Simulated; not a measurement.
TeO$_{2}$: predicting SCF behaviour

The cell (12 atoms) is TeO$_{2}$ in the coordinates of a database entry, unrelaxed (space group P2_12_12_1). Forces or pressure are large there, so the entry is far from the computed equilibrium and may be faulty or of a sample under other conditions. Source: COD entry 1548796; the sample's temperature and pressure aren't taken into account, and it need not be the stable phase.

```
CELL_PARAMETERS angstrom
4.34330 0.00000 0.00000
0.00000 4.88090 0.00000
0.00000 0.00000 8.56680
ATOMIC_POSITIONS crystal
Te 0.13698 0.96976 0.10122
Te 0.63698 0.53024 0.89878
Te 0.86302 0.46976 0.39878
Te 0.36302 0.03024 0.60122
O 0.17780 0.77040 0.28220
O 0.67780 0.72960 0.71780
O 0.82220 0.27040 0.21780
O 0.32220 0.22960 0.78220
O 0.73470 0.86020 0.03790
O 0.23470 0.63980 0.96210
O 0.26530 0.36020 0.46210
O 0.76530 0.13980 0.53790
```

Site labels below count the atoms in this order, from 1.

Level of theory: DFT, PBE, PAW, plane waves, scalar-relativistic.

| Item | Value |
| --- | --- |
| Plane-wave cutoff | 420 eV |
| k-point mesh | 5×4×3 (Γ-centred) |
| Occupations | Fermi–Dirac smearing, 0.03 eV |
| Spin | off |

The starting density is a sum of atomic densities corrected by a trained network, so it is already close to self-consistency.

Gaps of semilocal functionals run low against measured ones.

Default run: converged in 8 iterations, with a gap of 3.23 eV on the k-mesh. The search for lower states is off, and runs that name a mixer don't switch to direct minimisation.

Question: What happens with fixed occupations (limit 60 iterations)?

Answer: Converged in 8 iterations: free energy unchanged, zero-width estimate unchanged.

Question: Change to k-point mesh 3x2x2 (limit 60 iterations). Does it converge, and to what?

Answer: Converged in 8 iterations: free energy shifted by +0.8 meV/atom, forces change by up to 0.045 eV/Å.

Question: What happens with Anderson, β 0.02, history 2, no preconditioner (limit 60 iterations)?

Answer: Not converged after 60 iterations. The residual is still falling at the end, but too slowly: by 4.4 decades in 60 iterations (from 9.7e-03 to 3.9e-07 eV); the run has run out of iterations.

Question: Outcome with linear mixing, β 0.05, no preconditioner (limit 60 iterations)?

Answer: Not converged after 60 iterations. The residual is still falling at the end, but too slowly: by 3.0 decades in 60 iterations (from 9.7e-03 to 8.7e-06 eV); the run has run out of iterations.

Question: Rank these settings by the iterations they needed, fewest first.
A. linear mixing, β 0.7, Kerker
B. linear mixing, β 0.2, no preconditioner
C. default SCF settings

Answer: C (8), A (16), B (25).

Launched as:
```sh
dft run input.yaml --threads 2 --pin off --max-ram 5120MiB --backend cpu --events-out ev --progress --plain --runs-dir out
```

Machine: 2 threads of Arm Neoverse V2 (shared host).

Question: About how long does the default run take there, and how much memory does it need?

Answer: 14 s, 0.5 GiB (8 iterations, 18 k-points after symmetry).
